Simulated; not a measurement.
**RhPb: strain energy, fitted**

RhPb, P6/mmm, a = 5.663 Å, c = 4.443 Å. The structure is a COD entry; whether it is the stable form wasn't checked. The program: PBEsol, PAW, 420 eV, Γ-centred 6×6×8 mesh on 6 atoms, Gaussian smearing 0.10 eV; no spin polarisation. Series: biaxial strain in the a-b plane, c and atoms relaxed; x is the strain in per cent. y is the free energy over the unstrained cell, V0 = 20.563 Å³/atom.

```
x (%) y (meV/atom)
 -6.0        156.34
 -4.0         65.09
 -2.0         14.99
  0.0          0.00
  2.0             ?
  4.0         46.53
  6.0         96.62
```

Fit y = c2 x² + c3 x³ to the other rows, turn c2 into a modulus, and predict the missing energy.

Least squares on the rows shown. y = 3.5090 x² − 0.13877 x³. In eV per unit strain² c2 is 35.09; M is the biaxial modulus (E = M V0 ε²): 35.09 × 160.2 / (20.563) = 273 GPa. At x = 2.0 the fit asked for gives 12.93 meV/atom. The run gave 12.55 meV/atom, so the fit is 0.38 meV/atom too high, within twice the rms miss on the fitted rows (0.36 meV/atom).

Spin–orbit coupling is left out, which can shift energies with elements as heavy as these.

Wall-clock times with 6 atoms in the input, where recorded: PBEsol single point, 14 s on one thread of Arm Neoverse V1; PBEsol cell relaxation (6 runs), 47 to 74 s each on one thread of Intel Xeon Platinum 8259CL (Skylake/Cascade Lake). This isn't a like-for-like benchmark. The hosts were shared, so the times are rough. The program was a development build.
